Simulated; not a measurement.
# Ca$_{2}$NCl: all-electron results

```xyz
4
Lattice="1.8289 1.0559 6.5754 -1.8289 1.0559 6.5754 0.0000 -2.1119 6.5754" Properties=species:S:1:pos:R:3 pbc="T T T"
Ca    0.0000    0.0000   15.2115
Ca    0.0000    0.0000    4.5148
N     0.0000    0.0000    9.8632
Cl    0.0000    0.0000    0.0000
```

Atom numbers follow the list: Ca1, Ca2, N3, Cl4.

The cell is the one relaxed in the Materials Project (mp-22936), not relaxed further here; entries there can be hypothetical.

All numbers are computed: DFT, r2SCAN, all-electron LAPW, scalar-relativistic; DFT, r2SCAN, PAW with the program's default frozen-core files, scalar-relativistic; DFT, r2SCAN, all-electron PAW with datasets made for the crystal, scalar-relativistic.

For LAPW: a Γ-centred 8×8×8 k mesh, Fermi–Dirac smearing of 0.03 eV, basis error target 0.5 meV/atom, no spin polarisation. PAW takes a cutoff of 500 eV at this cell (files made with PBE, cores remade for this functional). The crystal-made all-electron datasets (AE datasets) take a cutoff of 260 eV at this cell. The runs share mesh, smearing and spin set-up. Values come from LAPW unless marked.

| Item | Value |
| --- | --- |
| Löwdin charges (with 0.67 e of the cell spilling out of the atomic basis, so their sizes and signs hang on that basis) | Ca1 1.58, N3 -1.79, Cl4 -0.70 e |
| Pressure at this cell | -0.50 GPa |
| Largest force | 0.075 eV/Å on Ca1 |
| Band gap | 2.70 eV, direct at F (0.5, 0, 0.5) |
| Stress xx, yy, zz (compression positive) | -0.57, -0.57, -0.37 GPa |
| Volume per atom | 19.05 Å³ |

Question: Predict this quantity. Bader charges (from the PAW run).

Answer: Ca1 +1.45, N3 -2.03, Cl4 -0.87 e.

Question: Give the computed value. Field gradients Vzz (crystal-made datasets).

Answer: Ca1 1.90 (η = 0.00), N3 1.10 (η = 0.00), Cl4 2.53 (η = 0.00) in 10²¹ V/m².

Cost: 3 timed runs behind this (inputs of 4 atoms) took 37 to 67 s of wall time each, on one thread of Arm Neoverse V2. Launch command: `dft run input.yaml --threads 1 --pin off --max-ram 4096MiB --backend cpu --events-out ev --progress --plain --runs-dir out`. The hosts were shared, so the times are rough. The program was a development build.
